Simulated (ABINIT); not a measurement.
# GaP (P1) in ABINIT: convergence with cutoff

Aim: find how far cutoff must go before the results for GaP settle, at PBE. This setting moves, with any that are tied to it; all else stays.

Program: ABINIT 10.8.3 (patched build). These are calculated values, not measurements. Logs are shortened: lines on timing, memory, paths and dates and some standing lists are left out, and cuts for length are marked. The log counts tension as positive stress, the text compression.

### Step 1. The cell of the first run

The typed cell holds 2 atoms: a = 3.854 Å, b = 3.854 Å, c = 3.854 Å, α = 60.00°, β = 60.00°, γ = 60.00°.

The cell isn't the ideal one: atoms moved at random, drawn with an rms of 0.05 Å.

### Step 2. With cutoff 9.5 Ha

run.abi reads:

```
# Pseudopotentials
pp_dirpath "./"
pseudos "Ga.hgh, P.hgh"

# Structure
acell 3*1.0 Angstrom
rprim
     0.0000000000     2.7252500000     2.7252500000
     2.7252500000     0.0000000000     2.7252500000
     2.7252500000     2.7252500000     0.0000000000
ntypat 2
znucl 31 15
natom 2
typat 1 2
xred
    -0.0013860000    -0.0157230000     0.0174070000
     0.7476240000     0.7471280000     0.7528140000
chkprim 0
chksymtnons 0
tolsym 1.0e-6

# Plane-wave basis
ecut 9.5

# k points
kptopt 1
ngkpt 8 8 8
nshiftk 1
shiftk 0.0 0.0 0.0

# Exchange and correlation
ixc 11

# Bands and occupations
nband 8
occopt 4
tsmear 0.1 eV

# SCF cycle
nstep 100
tolvrs 1.0e-10

# Output
iomode 3
prtwf 0
prtden 0
prteig 0
prtebands 0
enunit 2
```

Potentials or basis: HGH LDA.

On the command line:

```sh
$ abinit run.abi > log 2>&1
```

run.abo:

```text
.Version 10.8.3 of ABINIT
 Symmetries : space group P1 (#  1); Bravais aP (primitive triclinic)
================================================================================
 Values of the parameters that define the memory need of the present run
     intxc =       0    ionmov =       0      iscf =       7    lmnmax =       6
     lnmax =       6     mgfft =      24  mpssoang =       3    mqgrid =    3001
     natom =       2  nloc_mem =       1    nspden =       1   nspinor =       1
    nsppol =       1      nsym =       1    n1xccc =       0    ntypat =       2
    occopt =       4   xclevel =       2
       mpw =         391          nfft =       13824          nkpt =         260
================================================================================
================================================================================

--------------------------------------------------------------------------------
------------- Echo of variables that govern the present computation ------------
--------------------------------------------------------------------------------
 -outvars: echo values of preprocessed input variables --------
            acell      1.8897261259E+00  1.8897261259E+00  1.8897261259E+00 Bohr
              amu      6.97230000E+01  3.09737620E+01
          chkprim           0
      chksymtnons           0
             ecut      9.50000000E+00 Hartree
           enunit           2
                       outvar_i_n : Printing only first  50 k-points.
              ixc          11
                       outvar_i_n : Printing only first  50 k-points.
         kptrlatt        8    0    0      0    8    0      0    0    8
          kptrlen      5.82653287E+01
            natom           2
            nband           8
            ngfft          24      24      24
             nkpt         260
            nstep         100
             nsym           1
           ntypat           2
                       prtocc : prtvol=0, do not print more k-points.
           occopt           4
           prtden           0
        prtebands           0
           prteig           0
            prtwf           0
            rprim      0.0000000000E+00  2.7252500000E+00  2.7252500000E+00
                       2.7252500000E+00  0.0000000000E+00  2.7252500000E+00
                       2.7252500000E+00  2.7252500000E+00  0.0000000000E+00
          spgroup           1
           tolsym      1.00000000E-06
           tolvrs      1.00000000E-10
           tsmear      3.67493222E-03 Hartree
            typat      1  2
                       outvars : Printing only first  50 k-points.
           xangst      4.5893210000E-03  4.3661230250E-02 -4.6626302250E-02
                       4.0877169355E+00  4.0890686595E+00  4.0735728880E+00
            xcart      8.6725597939E-03  8.2507767493E-02 -8.8110941516E-02
                       7.7246654883E+00  7.7272198765E+00  7.6979371122E+00
             xred     -1.3860000000E-03 -1.5723000000E-02  1.7407000000E-02
                       7.4762400000E-01  7.4712800000E-01  7.5281400000E-01
            znucl       31.00000   15.00000

================================================================================

 chkinp: Checking input parameters for consistency.

================================================================================
== DATASET  1 ==================================================================

--- !DatasetInfo
iteration_state: {dtset: 1, }
dimensions: {natom: 2, nkpt: 260, mband: 8, nsppol: 1, nspinor: 1, nspden: 1, mpw: 391, }
cutoff_energies: {ecut:   9.5, pawecutdg:  -1.0, }
electrons: {nelect:   8.00000000E+00, charge:   0.00000000E+00, occopt:   4.00000000E+00, tsmear:   3.67493222E-03, }
meta: {optdriver: 0, ionmov: 0, optcell: 0, iscf: 7, paral_kgb: 0, }
...

 Exchange-correlation functional for the present dataset will be:
  GGA: Perdew-Burke-Ernzerhof functional - ixc=11
  J.P.Perdew, K.Burke, M.Ernzerhof, PRL 77, 3865 (1996)

[... 68 lines left out ...]
- [  0.0000000,   5.1499761,   5.1499761, ]
- [  5.1499761,   0.0000000,   5.1499761, ]
- [  5.1499761,   5.1499761,   0.0000000, ]
lattice_lengths: [   7.28317,    7.28317,    7.28317, ]
lattice_angles: [ 60.000,  60.000,  60.000, ] # degrees, (23, 13, 12)
lattice_volume:   2.7317795E+02
convergence: {deltae: -1.069E-12, res2:  9.026E-11, residm:  8.503E-09, diffor: null, }
etotal    :  -8.91978828E+00
entropy   :   0.00000000E+00
fermie    :   1.93595397E-01
cartesian_stress_tensor: # hartree/bohr^3
- [  3.02527244E-04,  -1.97242668E-05,   2.55706567E-05, ]
- [ -1.97242668E-05,   3.04188254E-04,   6.44949015E-06, ]
- [  2.55706567E-05,   6.44949015E-06,   3.03484945E-04, ]
pressure_GPa:  -8.9263E+00
xred      :
- [ -1.3860E-03,  -1.5723E-02,   1.7407E-02, Ga]
- [  7.4762E-01,   7.4713E-01,   7.5281E-01,  P]
cartesian_forces: # hartree/bohr
- [ -1.55595492E-03,  -7.52479262E-03,   5.78881949E-03, ]
- [  1.55595492E-03,   7.52479262E-03,  -5.78881949E-03, ]
force_length_stats: {min:   9.62049535E-03, max:   9.62049535E-03, mean:   9.62049535E-03, }
...

 Integrated electronic density in atomic spheres:
 ------------------------------------------------
 Atom  Sphere_radius  Integrated_density
    1        2.00000          1.11296007
    2        2.00000          2.79618340
================================================================================

 ----iterations are completed or convergence reached----

 Mean square residual over all n,k,spin=   20.211E-12; max=  85.025E-10
 reduced coordinates (array xred) for    2 atoms
      -0.001386000000     -0.015723000000      0.017407000000
       0.747624000000      0.747128000000      0.752814000000
 rms dE/dt=  3.0233E-02; max dE/dt=  4.6765E-02; dE/dt below (all hartree)
    1       0.008971496410     -0.021764868869      0.046765073040
    2      -0.008908943967      0.021833434047     -0.046766192987

 cartesian coordinates (angstrom) at end:
    1      0.00458932100000     0.04366123025000    -0.04662630225000
    2      4.08771693550000     4.08906865950000     4.07357288800000

 cartesian forces (hartree/bohr) at end:
    1     -0.00155595491896    -0.00752479261889     0.00578881948584
    2      0.00155595491896     0.00752479261889    -0.00578881948584
 frms,max,avg= 5.5543956E-03 7.5247926E-03  -2.375E-07  3.462E-07 -6.419E-06 h/b

 cartesian forces (eV/Angstrom) at end:
    1     -0.08001041888713    -0.38694039405631     0.29767306641113
    2      0.08001041888713     0.38694039405631    -0.29767306641113
 frms,max,avg= 2.8561850E-01 3.8694039E-01  -1.221E-05  1.780E-05 -3.301E-04 e/A
 length scales=  1.889726125908  1.889726125908  1.889726125908 bohr
              =  1.000000000000  1.000000000000  1.000000000000 angstroms
 Fermi (or HOMO) energy (hartree) =   0.19360   Average Vxc (hartree)=  -0.31975
 Eigenvalues (hartree) for nkpt= 260  k points:
 kpt#   1, nband=  8, wtk=  0.00195, kpt=  0.0000  0.0000  0.0000 (reduced coord)
  -0.28559    0.16055    0.16855    0.17412    0.23859    0.31212    0.31475    0.31960
      occupation numbers for kpt#   1
   2.00000    2.00000    2.00000    2.00000    0.00000    0.00000    0.00000    0.00000
 prteigrs : prtvol=0 or 1, do not print more k-points.

 Fermi (or HOMO) energy (eV) =   5.26800   Average Vxc (eV)=  -8.70095
 Eigenvalues (   eV  ) for nkpt= 260  k points:
 kpt#   1, nband=  8, wtk=  0.00195, kpt=  0.0000  0.0000  0.0000 (reduced coord)
  -7.77137    4.36873    4.58655    4.73814    6.49236    8.49318    8.56483    8.69664
 prteigrs : prtvol=0 or 1, do not print more k-points.

--- !EnergyTerms
iteration_state     : {dtset: 1, }
comment             : Components of total free energy in Hartree
kinetic             :  3.46119949534448E+00
hartree             :  8.93340014298266E-01
xc                  : -2.50645103793112E+00
Ewald energy        : -8.73395923213799E+00
psp_core            :  9.92051682539629E-02
local_psp           : -3.72665811186279E+00
non_local_psp       :  1.59353542108867E+00
internal            : -8.91978828294651E+00
'-kT*entropy'       :  7.72821558809073E-16
total_energy        : -8.91978828294651E+00
total_energy_eV     : -2.42719804199633E+02
band_energy         : -1.43011747412890E-01
...

 Cartesian components of stress tensor (hartree/bohr^3)
  sigma(1 1)=  3.02527244E-04  sigma(3 2)=  6.44949015E-06
  sigma(2 2)=  3.04188254E-04  sigma(3 1)=  2.55706567E-05
  sigma(3 3)=  3.03484945E-04  sigma(2 1)= -1.97242668E-05

-Cartesian components of stress tensor (GPa)         [Pressure= -8.9263E+00 GPa]
- sigma(1 1)=  8.90065881E+00  sigma(3 2)=  1.89750551E-01
- sigma(2 2)=  8.94952741E+00  sigma(3 1)=  7.52314694E-01
- sigma(3 3)=  8.92883534E+00  sigma(2 1)= -5.80307963E-01

== END DATASET(S) ==============================================================
================================================================================

 -outvars: echo values of variables after computation  --------
            acell      1.8897261259E+00  1.8897261259E+00  1.8897261259E+00 Bohr
           etotal     -8.9197882829E+00
            fcart     -1.5559549190E-03 -7.5247926189E-03  5.7888194858E-03
                       1.5559549190E-03  7.5247926189E-03 -5.7888194858E-03
            rprim      0.0000000000E+00  2.7252500000E+00  2.7252500000E+00
                       2.7252500000E+00  0.0000000000E+00  2.7252500000E+00
                       2.7252500000E+00  2.7252500000E+00  0.0000000000E+00
           strten      3.0252724380E-04  3.0418825401E-04  3.0348494472E-04
                       6.4494901463E-06  2.5570656703E-05 -1.9724266766E-05
           xangst      4.5893210000E-03  4.3661230250E-02 -4.6626302250E-02
                       4.0877169355E+00  4.0890686595E+00  4.0735728880E+00
             xred     -1.3860000000E-03 -1.5723000000E-02  1.7407000000E-02
                       7.4762400000E-01  7.4712800000E-01  7.5281400000E-01
 Calculation completed.
```

Wall time 24 s (1 thread of Arm Neoverse V1, shared host); peak memory 0.07 GiB.

Results:

```
Free energy                                           : -242.7198 eV
Largest force                                         : 0.495 eV/Å
Band gap on the k mesh                                : 1.52 eV, indirect (least direct gap 1.75 eV)
Valence electrons inside the program's atomic spheres : Ga 1.11; P 2.80
```

### Step 3. With cutoff 12 Ha

run.abi: that of step 2 with these lines changed.

```diff
@@ -22,3 +22,3 @@
 # Plane-wave basis
-ecut 9.5
+ecut 12.0
```

Potentials or basis: HGH LDA.

On the command line:

```sh
$ abinit run.abi > log 2>&1
```

Run time: 27 s. Hardware: 1 thread of Arm Neoverse V1, shared host; peak memory 0.07 GiB.

It converged, with:

```
Free energy                                           : -243.0003 eV
Largest force                                         : 0.491 eV/Å
Band gap on the k mesh                                : 1.48 eV, indirect (least direct gap 1.68 eV)
Valence electrons inside the program's atomic spheres : Ga 1.11; P 2.80
```

### Step 4. With cutoff 14.5 Ha

run.abi: that of step 3 with these lines changed.

```diff
@@ -22,3 +22,3 @@
 # Plane-wave basis
-ecut 12.0
+ecut 14.5
```

On the command line:

```sh
$ abinit run.abi > log 2>&1
```

Wall time 42 s (1 thread of Arm Neoverse V1, shared host); peak memory 0.08 GiB.

Results (log left out):

- Free energy: -243.1148 eV
- Largest force: 0.495 eV/Å
- Band gap on the k mesh: 1.48 eV, indirect (least direct gap 1.67 eV)
- Valence electrons inside the program's atomic spheres: Ga 1.11; P 2.79

### Step 5. With cutoff 17 Ha

run.abi: that of step 4 with these lines changed.

```diff
@@ -22,3 +22,3 @@
 # Plane-wave basis
-ecut 14.5
+ecut 17.0
```

On the command line:

```sh
$ abinit run.abi > log 2>&1
```

Run time: 57 s. Hardware: 1 thread of Arm Neoverse V1, shared host; peak memory 0.09 GiB.

Results (log left out):

| Property | Result |
| --- | --- |
| Free energy | -243.1627 eV |
| Largest force | 0.494 eV/Å |
| Band gap on the k mesh | 1.48 eV, indirect (least direct gap 1.67 eV) |
| Valence electrons inside the program's atomic spheres | Ga 1.11; P 2.81 |

### Step 6. With cutoff 20.5 Ha

run.abi: that of step 5 with these lines changed.

```diff
@@ -22,3 +22,3 @@
 # Plane-wave basis
-ecut 17.0
+ecut 20.5
```

Potentials or basis: HGH LDA.

On the command line:

```sh
$ abinit run.abi > log 2>&1
```

Wall time 64 s (1 thread of Arm Neoverse V1, shared host); peak memory 0.1 GiB.

Results (log left out):

```yaml
Free_energy: -243.1889 eV
Pressure: -5.2 GPa
Largest_force: 0.493 eV/Å
Band_gap_on_the_k_mesh: 1.48 eV, indirect (least direct gap 1.67 eV)
Valence_electrons_inside_the_program's_atomic_spheres: Ga 1.11; P 2.81
```

### Step 7. With cutoff 24 Ha

run.abi: that of step 6 with these lines changed.

```diff
@@ -22,3 +22,3 @@
 # Plane-wave basis
-ecut 20.5
+ecut 24.0
```

On the command line:

```sh
$ abinit run.abi > log 2>&1
```

Wall time 100 s (1 thread of Arm Neoverse V1, shared host); peak memory 0.11 GiB.

Results (log left out):

```
Free energy                                           : -243.1998 eV
Pressure                                              : -5.1 GPa
Largest force                                         : 0.493 eV/Å
Band gap on the k mesh                                : 1.48 eV, indirect (least direct gap 1.68 eV)
Valence electrons inside the program's atomic spheres : Ga 1.11; P 2.79
```

### Step 8. With cutoff 27.5 Ha

run.abi: that of step 7 with these lines changed.

```diff
@@ -22,3 +22,3 @@
 # Plane-wave basis
-ecut 24.0
+ecut 27.5
```

On the command line:

```sh
$ abinit run.abi > log 2>&1
```

Wall time 1.8 min (1 thread of Arm Neoverse V1, shared host); peak memory 0.12 GiB.

Results (log left out):

* Free energy: -243.2053 eV
* Pressure: -5.0 GPa
* Largest force: 0.493 eV/Å
* Band gap on the k mesh: 1.49 eV, indirect (least direct gap 1.68 eV)
* Valence electrons inside the program's atomic spheres: Ga 1.11; P 2.79

### Step 9. With cutoff 32.5 Ha

run.abi: that of step 8 with these lines changed.

```diff
@@ -22,3 +22,3 @@
 # Plane-wave basis
-ecut 27.5
+ecut 32.5
```

Potentials or basis: HGH LDA.

On the command line:

```sh
$ abinit run.abi > log 2>&1
```

It took 2.4 min on 1 thread of Arm Neoverse V1, shared host; peak memory 0.14 GiB.

Results (log left out):

```
Free energy                                           : -243.2087 eV
Pressure                                              : -5.0 GPa
Largest force                                         : 0.493 eV/Å
Band gap on the k mesh                                : 1.49 eV, indirect (least direct gap 1.68 eV)
Valence electrons inside the program's atomic spheres : Ga 1.11; P 2.81
```

### Step 10. With cutoff 38.5 Ha

run.abi: that of step 9 with these lines changed.

```diff
@@ -22,3 +22,3 @@
 # Plane-wave basis
-ecut 32.5
+ecut 38.5
```

On the command line:

```sh
$ abinit run.abi > log 2>&1
```

Wall time 3.5 min (1 thread of Arm Neoverse V1, shared host); peak memory 0.18 GiB.

It converged, with:

| Property | Result |
| --- | --- |
| Free energy | -243.2101 eV |
| Pressure | -5.0 GPa |
| Largest force | 0.493 eV/Å |
| Band gap on the k mesh | 1.49 eV, indirect (least direct gap 1.68 eV) |
| Valence electrons inside the program's atomic spheres | Ga 1.11; P 2.80 |

### Step 11. Result

```tsv
cutoff	energy less the tightest run (meV/atom)	largest force (eV/Å)	gap on the mesh (eV)	SCF cycles	CPU time (s)	peak memory (GiB)
9.5 Ha	245.16	0.495	1.518	9	24	0.07
12 Ha	104.92	0.491	1.484	9	27	0.07
14.5 Ha	47.67	0.495	1.481	10	42	0.08
17 Ha	23.74	0.494	1.483	10	57	0.09
20.5 Ha	10.64	0.493	1.485	10	64	0.1
24 Ha	5.14	0.493	1.485	10	100	0.11
27.5 Ha	2.41	0.493	1.485	10	110	0.12
32.5 Ha	0.70	0.493	1.485	10	140	0.14
38.5 Ha	0.00	0.493	1.485	10	210	0.18
```

Against the tightest run, the energy stays within 1 meV/atom from 32.5 Ha on; the largest force stays within 0.005 eV/Å from 9.5 Ha on; the gap on the mesh stays within 0.01 eV from 12 Ha on. The tightest run that finished is the yardstick and may itself not be fully converged.

Caveats: the potentials were made for another functional, which shifts forces and pressure; HGH potentials are hard and often keep d shells in the core, so these values are rough.
